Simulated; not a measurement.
## Two states of GdMnSi

```
Gd Mn Si
1.0
     3.99166    0.00000    0.00000
     0.00000    3.99166    0.00000
     0.00000    0.00000    7.11660
Gd Mn Si
2 2 2
Direct
  0.25000 0.25000 0.66100
  0.75000 0.75000 0.33900
  0.75000 0.25000 0.00000
  0.25000 0.75000 0.00000
  0.25000 0.25000 0.22000
  0.75000 0.75000 0.78000
```

Method: r2SCAN; PAW, plane waves to 500 eV, 6×6×4 Γ-centred mesh, fermi-dirac occupations (width 0.1 eV), atoms fixed.

State A: Gd1 down, Gd2 down, Mn3 down, Mn4 up (collinear spin). State B: Gd1 up, Gd2 down, Mn3 up, Mn4 down (collinear spin).

Compare the two self-consistent states.

State A is lower by 39.8 meV an atom at zero smearing; in free energy at this smearing B lies +36.8 meV an atom from A.

```csv
state,free energy (meV/atom),largest moment in a small sphere (μB),net moment (μB/cell),gap on mesh (eV),pressure (GPa),largest force (eV/Å)
A,0.0,7.26,15.60,metal,3.7,0.30
B,36.8,7.11,0.00,metal,4.0,0.30
```

Origin: a database entry at a rescaled volume. Caveats: f shells without a U or exact exchange are poorly placed.

Of two timed runs behind this (inputs of 6 atoms), the shorter took 3.8 min of wall time and the longer 6.4 min, on one thread (processor not recorded). The program was a development build.
